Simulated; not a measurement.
Density of states of MnNi3 (Pm-3m, a = 3.504 Å, b = 3.504 Å, c = 3.504 Å, α = 90.00°, β = 90.00°, γ = 90.00°), in states per eV and primitive cell, averaged over bins of 0.4 eV. Method: DFT PBEsol, scalar-relativistic, plane waves, PAW.

Plane waves to 420 eV, a k mesh through Γ of 12×12×12 on the computed 4-atom cell and Gaussian smearing (0.10 eV); collinear spin from starting moments 3.27 0.59 0.59 0.59 μB.

The cell is relaxed at this level. The states (both spins) are summed by tetrahedra on a 18×18×18 mesh at the self-consistent density. Energies are bin centres; the table starts no lower than −8 eV and ends at 6 eV, or lower where the solved bands end.

It is a metal at this level.

| E − E_F (eV) | total | Ni 3d up | Ni 3d down | Mn 3d up | Mn 3d down | Ni 4s up | Ni 4s down |
| --- | --- | --- | --- | --- | --- | --- | --- |
| -7.85 | 0.32 | 0.00 | 0.00 | 0.00 | 0.00 | 0.12 | 0.11 |
| -7.45 | 0.38 | 0.00 | 0.00 | 0.00 | 0.00 | 0.14 | 0.14 |
| -7.05 | 0.45 | 0.01 | 0.01 | 0.00 | 0.00 | 0.16 | 0.16 |
| -6.65 | 0.54 | 0.02 | 0.01 | 0.01 | 0.00 | 0.19 | 0.19 |
| -6.25 | 0.66 | 0.03 | 0.02 | 0.02 | 0.01 | 0.23 | 0.23 |
| -5.85 | 0.76 | 0.06 | 0.03 | 0.03 | 0.01 | 0.26 | 0.23 |
| -5.45 | 1.03 | 0.14 | 0.06 | 0.08 | 0.02 | 0.31 | 0.26 |
| -5.05 | 2.02 | 0.60 | 0.11 | 0.36 | 0.04 | 0.42 | 0.29 |
| -4.65 | 2.69 | 0.93 | 0.26 | 0.50 | 0.07 | 0.38 | 0.33 |
| -4.25 | 4.35 | 1.69 | 0.91 | 0.67 | 0.18 | 0.18 | 0.44 |
| -3.85 | 5.51 | 2.59 | 1.25 | 0.79 | 0.21 | 0.08 | 0.28 |
| -3.45 | 5.85 | 2.14 | 2.21 | 0.72 | 0.29 | 0.03 | 0.19 |
| -3.05 | 6.83 | 2.58 | 2.78 | 0.72 | 0.33 | 0.07 | 0.06 |
| -2.65 | 7.67 | 3.52 | 2.65 | 0.77 | 0.22 | 0.13 | 0.03 |
| -2.25 | 9.72 | 4.40 | 3.31 | 1.13 | 0.27 | 0.12 | 0.09 |
| -1.85 | 7.98 | 3.11 | 3.36 | 0.72 | 0.23 | 0.08 | 0.13 |
| -1.45 | 9.52 | 3.49 | 4.43 | 0.65 | 0.50 | 0.05 | 0.12 |
| -1.05 | 9.43 | 3.08 | 4.40 | 1.15 | 0.40 | 0.05 | 0.07 |
| -0.65 | 9.69 | 3.98 | 3.53 | 1.36 | 0.35 | 0.05 | 0.07 |
| -0.25 | 6.04 | 2.60 | 1.54 | 1.48 | 0.13 | 0.08 | 0.04 |
| 0.15 | 3.51 | 0.76 | 1.86 | 0.55 | 0.07 | 0.12 | 0.02 |
| 0.55 | 0.93 | 0.32 | 0.16 | 0.12 | 0.02 | 0.17 | 0.01 |
| 0.95 | 2.88 | 0.26 | 0.72 | 0.08 | 1.23 | 0.20 | 0.10 |
| 1.35 | 6.25 | 0.11 | 2.09 | 0.05 | 3.26 | 0.13 | 0.32 |
| 1.75 | 2.35 | 0.11 | 0.43 | 0.07 | 1.27 | 0.12 | 0.09 |
| 2.15 | 2.31 | 0.11 | 0.28 | 0.08 | 1.27 | 0.14 | 0.10 |
| 2.55 | 1.27 | 0.09 | 0.10 | 0.06 | 0.41 | 0.14 | 0.10 |
| 2.95 | 0.94 | 0.08 | 0.06 | 0.05 | 0.18 | 0.13 | 0.06 |
| 3.35 | 1.02 | 0.06 | 0.07 | 0.03 | 0.22 | 0.12 | 0.05 |
| 3.75 | 1.35 | 0.05 | 0.12 | 0.03 | 0.32 | 0.10 | 0.14 |
| 4.15 | 1.05 | 0.04 | 0.08 | 0.02 | 0.17 | 0.08 | 0.11 |
| 4.55 | 0.92 | 0.03 | 0.06 | 0.02 | 0.12 | 0.07 | 0.10 |
| 4.95 | 0.80 | 0.03 | 0.05 | 0.01 | 0.08 | 0.05 | 0.08 |
| 5.35 | 0.70 | 0.02 | 0.04 | 0.01 | 0.06 | 0.04 | 0.07 |
| 5.75 | 0.59 | 0.01 | 0.03 | 0.01 | 0.04 | 0.03 | 0.05 |

The columns after the total are the main Löwdin projections on the occupied valence shells of the potentials; 2 others are left out. The rest of the total lies in those, in shells that are empty in the free atom, which aren't projected, and between the atoms.

Only parallel moments were tried here.

Only this magnetic start was tried.

Time and hardware: 3 timed runs behind this took 17 to 78 s of wall time each, on 1 to 8 threads of Arm Neoverse V1 (where recorded). Launch command of the longest: `dft run input.yaml --threads 1 --pin off --max-ram 2560MiB --backend cpu --events-out ev --progress --plain --runs-dir out`. Some hosts were shared, and the program was a development build.
